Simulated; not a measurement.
The system is ZrPbO3.

```
CELL_PARAMETERS angstrom
4.13400 0.00000 0.00000
0.00000 2.94500 2.94850
0.00000 -2.94500 2.94850
ATOMIC_POSITIONS crystal
Pb 0.00000 0.00000 0.00000
Zr 0.50000 0.53100 0.53100
O 0.00000 0.52000 0.52000
O 0.50000 0.03800 0.51800
O 0.50000 0.51800 0.03800
```

```yaml
Program: an electronic-structure code
Task: relaxation of cell and atoms
Functional: r2SCAN
Dispersion: rVV10
Potentials_or_basis: built-in PAW
Cutoff: "500 eV (not typed: the program's choice for these potentials)"
k_mesh: 7 × 7 × 7
Occupations: fermi-dirac, width 0.05 eV
Spin: no spin polarisation
```

At the start: volume 14.36 Å³/atom.

Question: How do energy, volume and symmetry change on relaxing?

Answer: It ends after 9 steps and the volume is 14.52 Å³/atom (+1.1 %); space group Amm2 (No. 38, to 0.05 Å).

The path:
```csv
step,energy change (eV),largest force (eV/Å),volume (Å³)
1,0.0000,1.0044,71.79
2,-0.0182,0.7092,71.42
3,-0.1048,0.3306,71.16
4,-0.1816,0.8526,71.11
5,-0.2758,0.7935,71.83
6,-0.3240,0.0871,72.89
7,-0.3253,0.0444,72.53
8,-0.3256,0.0045,72.60
9,-0.3260,0.0044,72.60
```

Final structure:
```
CELL_PARAMETERS angstrom
4.12128 0.00000 0.00000
0.00000 2.94072 2.99534
0.00000 -2.94072 2.99534
ATOMIC_POSITIONS crystal
Pb 0.00000 0.95053 0.95053
Zr 0.50000 0.50702 0.50702
O 0.00000 0.55883 0.55883
O 0.50000 0.02903 0.56159
O 0.50000 0.56159 0.02903
```

Caveat: the plane-wave basis is chosen anew once the cell has moved, so the energies of steps on either side of that aren't comparable; the PAW data sets come from PBE, with cores solved anew for the run's functional, which leaves a small shift of forces and pressure.

The run behind this (5 atoms in its input) took 4 min of wall time on 2 threads of Arm Neoverse V1, with a peak memory of 0.63 GiB. Command: `dft run input.yaml --threads 2 --pin off --max-ram 5632MiB --backend cpu --events-out ev --progress --plain --runs-dir out`. The host was shared, so the time is rough. The program was a development build.
